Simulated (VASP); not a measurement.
# Assorted systems: band gap with a hybrid functional

r2SCANh, VASP 6.6.1. ENCUT (eV): 450. Cutoff, mesh and other numerical settings are chosen for each system.

| System | Space group | Gap, path and mesh (eV) | Direct gap, path and mesh (eV) | Gap on the mesh (eV) | Direct gap at Γ (eV) |
|---|---|---|---|---|---|
| MgO | Fm-3m | ? | ? | ? | ? |
| BaO | Fm-3m | 2.98 | 2.98 | 2.98 | 5.39 |
| GaP | F-43m | 2.35 | 2.89 | 2.38 | 2.89 |
| CdS | P6_3mc | 2.25 | 2.25 | 2.25 | 2.25 |
| ZrSe₂ | P-3m1 | 1.14 | 1.86 | 1.14 | 1.86 |
| PbSe | Fm-3m | 0.92 | 0.92 | 0.92 | 7.73 |
| AgBr | Fm-3m | 1.96 | 3.93 | 1.96 | 3.93 |

What does the same calculation give for MgO?

## Answer

Gap, path and mesh (eV): 6.60; Direct gap, path and mesh (eV): 6.60; Gap on the mesh (eV): 6.60; Direct gap at Γ (eV): 6.60.

Limits: Spin-orbit coupling is left out, which matters most with heavy elements; noted for CdS, ZrSe₂: unscreened exchange converges slowly with the k mesh, and this mesh is modest.

## Input for BaO (Fm-3m)

INCAR.step1:
```
SYSTEM = BaO
PREC = Accurate
ENCUT = 450
EDIFF = 1E-5
ISMEAR = 0
SIGMA = 0.02
LREAL = .False.
LASPH = .True.
GGA_COMPAT = .False.
ALGO = Normal
NELM = 150
ISIF = 2
LWAVE = .True.
LCHARG = .False.
GGA = PE
NBANDS = 15
KPAR = 4
```

INCAR.step2, as INCAR.step1 but for:
```
- EDIFF = 1E-5
- LWAVE = .True.
- GGA = PE
+ EDIFF = 1E-6
+ LWAVE = .False.
+ ISTART = 1
+ METAGGA = R2SCAN
+ LHFCALC = .True.
+ AEXX = 0.1
+ PRECFOCK = Fast
+ HFRCUT = -1
+ LMIXTAU = .True.
```

KPOINTS:
```
k-points
0
Gamma
  6 6 6
```

KPOINTS_OPT:
```
path GXWKGLUWLK,UX
6
line-mode
reciprocal
 0.0000000000  0.0000000000  0.0000000000  G
 0.5000000000  0.0000000000  0.5000000000  X

 0.5000000000  0.0000000000  0.5000000000  X
 0.5000000000  0.2500000000  0.7500000000  W

 0.5000000000  0.2500000000  0.7500000000  W
 0.3750000000  0.3750000000  0.7500000000  K

 0.3750000000  0.3750000000  0.7500000000  K
 0.0000000000  0.0000000000  0.0000000000  G

 0.0000000000  0.0000000000  0.0000000000  G
[... 6 lines left out ...]
 0.5000000000  0.2500000000  0.7500000000  W

 0.5000000000  0.2500000000  0.7500000000  W
 0.5000000000  0.5000000000  0.5000000000  L

 0.5000000000  0.5000000000  0.5000000000  L
 0.3750000000  0.3750000000  0.7500000000  K

 0.6250000000  0.2500000000  0.6250000000  U
 0.5000000000  0.0000000000  0.5000000000  X
```

POSCAR:
```
BaO
1.0
    0.0000000000      2.7500000000      2.7500000000
    2.7500000000      0.0000000000      2.7500000000
    2.7500000000      2.7500000000      0.0000000000
Ba O
1 1
Direct
    0.0000000000      0.0000000000      0.0000000000
    0.5000000000      0.5000000000      0.5000000000
```

Commands (each step's output is kept before the next begins):
```
cat potpaw_PBE.64/Ba_sv/POTCAR potpaw_PBE.64/O/POTCAR > POTCAR
cp INCAR.step1 INCAR
mpirun -np 4 vasp_std > vasp.out
cp INCAR.step2 INCAR
mpirun -np 4 vasp_std > vasp.out
```

Run times: 7 timed runs behind this (inputs of 2 to 4 atoms) took 6.3 to 14 min of wall time each (median 8.9 min), on 4 MPI ranks of various Intel Xeon processors. The hosts were shared with other jobs, which can slow a run.
